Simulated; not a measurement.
## How much do the gradients of Hf₂Be₁₇ depend on the method?

Cell: a computed structure from the Materials Project (it need not be an observed phase).

Space group R-3m:H (No. 166); a = 7.4742, c = 10.8951 Å, γ = 120.00°.

```csv
site,Wyckoff,site symmetry,x,y,z
Hf,6c,3m,0.0000,0.0000,0.8381
Be3,6c,3m,0.0000,0.0000,0.5975
Be5,9e,.2/m,0.1667,0.8333,0.3333
Be8,18g,.2,0.0000,0.2882,0.5000
Be14,18h,.m,0.6637,0.8318,0.6765
```

One atom of each set is listed; the run and its k-mesh use a cell of 19 atoms with edges of 5.64, 5.64, 5.64 Å.

First run. Method: Kohn–Sham DFT, PBE, plane waves and PAW, scalar-relativistic, 420 eV cutoff, Γ-centred 6×6×6 k-points, Fermi–Dirac smearing 0.05 eV.

| site | V_zz (10²¹ V/m²) | η |
| --- | --- | --- |
| Hf | -3.00 | 0.00 |
| Be3 | -0.26 | 0.00 |
| Be5 | -0.12 | 0.87 |
| Be8 | -0.30 | 0.77 |
| Be14 | 0.10 | 0.49 |

Second run. The same atoms and settings, except that the functional is r2SCAN and the cutoff is 500 eV.

(1) Given the first result, estimate the second.

## Answers

(1) 

```
site   V_zz     η  change of V_zz
  Hf  -3.05  0.00           -0.05
 Be3  -0.23  0.00           +0.03
 Be5  -0.12  0.81            0.00
 Be8  -0.28  0.76           +0.02
Be14  0.098  0.62            0.00
```

The largest change of V_zz is on Hf, from -3.00 to -3.05. In per cent, |V_zz| changes by +2 on Hf (all sites that start above 2).

With no gap above 0.1 eV, as in a metal, the gradients converge slowly in k; expect changes of a tenth or more on a denser mesh. Without spin–orbit coupling the gradients at and beside Hf can be off by some per cent, at some sites by more.

Timing: of two timed runs behind this (inputs of 19 atoms), the shorter took 29 s of wall time and the longer 70 s, on one thread of Arm Neoverse V2. Launch command: `dft run input.yaml --threads 1 --pin off --max-ram 2560MiB --backend cpu --events-out ev --progress --plain --runs-dir out`. The hosts were shared with other jobs. The program was a development build.
